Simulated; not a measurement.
A plane-wave DFT run (scalar-relativistic PAW potentials unless the input names others): input and command.

```yaml
crystal:
  lattice:
    - [3.8106171026, -2.0e-10, -1.90527e-05]
    - [-2.0e-10, 5.3890263867, -9.39254e-05]
    - [19.053188682, -26.9447970188, 19.2513338635]
  atoms:
    - { symbol: Zn, position: [0.3949538645, -0.3997730588, 0.0210068875] }
    - { symbol: S, position: [0.8721965388, 0.3516979315, 0.0255583465] }
    - { symbol: Zn, position: [0.3740591548, -0.4141227785, 0.1251857708] }
    - { symbol: S, position: [0.8669677898, 0.3457001489, 0.1266040411] }
    - { symbol: Zn, position: [0.3774196517, -0.4154091362, 0.2245137145] }
    - { symbol: S, position: [0.8774202559, 0.3350157176, 0.224513597] }
    - { symbol: Zn, position: [0.3807811555, -0.4208440764, 0.3238414699] }
    - { symbol: S, position: [0.8878721143, 0.3247967834, 0.3224232833] }
    - { symbol: Zn, position: [0.3598863973, -0.3647057106, 0.4280203708] }
    - { symbol: S, position: [0.8826437959, 0.3412507578, 0.4234688979] }
    - { symbol: Si, position: [0.3737903969, -0.355370626, 0.5252396255] }
    - { symbol: Si, position: [0.8871696563, 0.3822687374, 0.5225637671] }
    - { symbol: Si, position: [0.3762637243, -0.3386188996, 0.6247448654] }
    - { symbol: Si, position: [0.884800015, 0.4009679057, 0.6230376425] }
    - { symbol: Si, position: [0.3774207322, -0.3420358575, 0.7245135044] }
    - { symbol: Si, position: [0.8774207668, 0.4060553013, 0.7245135011] }
    - { symbol: Si, position: [0.3785772455, -0.3409324545, 0.8242822476] }
    - { symbol: Si, position: [0.8700422091, 0.4157252436, 0.8259892279] }
    - { symbol: Si, position: [0.3810506369, -0.3626319317, 0.9237874701] }
    - { symbol: Si, position: [0.8676720448, 0.4017652827, 0.9264632023] }
basis:
  ecutwfc: 500
kpoints:
  mp_grid: { grid: [7, 5, 2] }
hamiltonian:
  xc: r2scan
scf:
  occupations: { method: gaussian, width: 0.02 }
  conv_thr: 0.3
  max_iter: 75
output:
  forces: true
  eigenvalues: true
  stress: true
```

```bash
dft run input.yaml --threads 2 --pin off --max-ram 5120MiB --backend cpu --events-out ev --progress --plain --runs-dir out
```

Question: What is wrong with this input?

Answer: The program refuses it, because of a keyword of another program (scf.conv_thr: not typed → 0.3). Without that key it is accepted.

Abridged log:
```
Error: YAML parse error: error: line 35 column 3: unknown field `conv_thr`, expected one of max_iter, algorithm, n_extra_bands, self_checks, convergence, lower_state_search, omitted_lower_state_checks, lower_solution_reach, mixing, occupations, eigensolver, initial_density, exx
  --> <input>:35:3
   |
33 | scf:
34 |   occupations: { method: gaussian, width: 0.02 }
35 |   conv_thr: 0.3
   |   ^ unknown field `conv_thr`, expected one of max_iter, algorithm, n_extra_bands, self_checks, convergence, lower_state_search, omitted_lower_state_checks, lower_solution_reach, mixing, occupations, eigensolver, initial_density, exx
36 |   max_iter: 75
37 | output:
   |
```